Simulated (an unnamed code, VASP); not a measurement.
Given: the input of a run of the unnamed code on CdO (Monteponite).

The input input.yaml:

```yaml
crystal:
  lattice:
    - [0.0, 2.3495, 2.3495]
    - [2.3495, 0.0, 2.3495]
    - [2.3495, 2.3495, 0.0]
  atoms:
    - { symbol: Cd, position: [0.0, 0.0, 0.0] }
    - { symbol: O, position: [0.5, 0.5, 0.5] }
hamiltonian:
  xc: pbe
  pseudopotentials: { kind: paw }
kpoints:
  mp_grid: { grid: [10, 10, 10] }
scf:
  occupations: { method: fermi_dirac, width: 0.05 }
output:
  forces: true
  stress: true
relax:
  f_tol: 0.01
  max_steps: 40
  cell: { stress_tol: 0.05 }
```

Potentials or basis: unnamed-code PAW.

Run with:

```console
$ dft run input.yaml --threads 2 --pin off --max-ram 5632MiB --backend cpu --events-out ev --progress --plain --runs-dir out
```

Translate it to VASP 6.6.1. Potentials there: VASP PAW PBE potentials, release 64 (Cd, O_h).

As run (the cutoff follows the program's own potentials):

File INCAR:

```
PREC = Accurate ; ENCUT = 980
EDIFF = 1E-6 ; ISMEAR = -1
SIGMA = 0.05 ; LREAL = F
LASPH = T ; NELM = 80
ALGO = Normal ; ISIF = 3
LWAVE = F ; LCHARG = F
GGA = PE ; IBRION = 2
NSW = 60 ; EDIFFG = -0.01
```

Contents of KPOINTS:

```
regular mesh
0
Gamma
  10 10 10
```

File POSCAR:

```
CdO
1.0
    0.0000000000      2.3495000000      2.3495000000
    2.3495000000      0.0000000000      2.3495000000
    2.3495000000      2.3495000000      0.0000000000
Cd O
1 1
Direct
    0.0000000000      0.0000000000      0.0000000000
    0.5000000000      0.5000000000      0.5000000000
```

Potentials or basis: VASP PAW PBE potentials, release 64 (Cd, O_h).

Command:

```bash
$ cat potpaw_PBE.64/Cd/POTCAR potpaw_PBE.64/O_h/POTCAR > POTCAR
$ mpirun -np 1 vasp_std > vasp.out
```

Both were run:

|  | VASP | unnamed code | unnamed code less VASP |
| --- | --- | --- | --- |
| relaxed volume (Å³/atom) | 13.67 | 13.55 | -0.123 |
| relaxed cell length with the largest relative difference (Å) | 3.381 | 3.371 | -0.0101 |
| energy change over the relaxation (meV/atom) | -16 | -10 | +5.4 |

The two sets of potentials don't hold the same shells in valence.

Caveats: the plane-wave basis is chosen anew once the cell has moved, so the energies of steps on either side of that aren't comparable (unnamed code); the pressure holds a Pulay correction of +0.5 GPa for the finite cutoff (unnamed code). Zero-point motion and thermal expansion aren't in these numbers. PBE usually gives volumes a little too large and moduli too small.

Run times:

- unnamed code: 4.5 s of wall time on 2 threads of an Arm Neoverse V1, started by `dft run input.yaml --threads 2 --pin off --max-ram 5632MiB --backend cpu --events-out ev --progress --plain --runs-dir out`.

Each time is that of a single run on a host shared with other jobs, which can slow it. The unnamed code's time covers its whole relaxation, of 7 steps. The unnamed code was a development build.
